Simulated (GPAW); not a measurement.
The system is TiPd.

```
Pd Ti
1.0
     3.18000    0.00000    0.00000
     0.00000    3.18000    0.00000
     0.00000    0.00000    3.18000
Pd Ti
1 1
Cartesian
  0.0000 0.0000 0.0000
  1.5900 1.5900 1.5900
```

Base run:

| Quantity | Value |
| --- | --- |
| Program | GPAW 26.7.0 |
| Functional | r4SCAN |
| Potentials or basis | GPAW PAW data sets (gpaw-data 1.2.1) |
| Cutoff | 600 eV |
| Basis | pw |
| k mesh | 7 × 7 × 7 |
| Occupations | fermi-dirac, width 0.05 eV |
| Spin | spin-orbit coupling, no magnetisation |

Its results: pressure -4.4 GPa.

Q: The run is repeated on the same cell with these changes: functional from r4SCAN to r2SCAN; spin axis theta (degrees) from 0 to 90. What comes out?

A: Pressure -3.4 GPa.

Caveats: spin-orbit coupling was added after a scalar SCF, so levels and gaps hold it while energy, forces, pressure and moments don't; the PAW data sets were made with another functional, which shifts forces and pressure a little.

Wall times with 2 atoms in the input: r2SCAN band structure, 85 s; r4SCAN band structure, 93 s. They ran on one thread of Arm Neoverse V2. The times give a sense of scale, and aren't a controlled comparison. The hosts were shared with other jobs, which can slow a run.
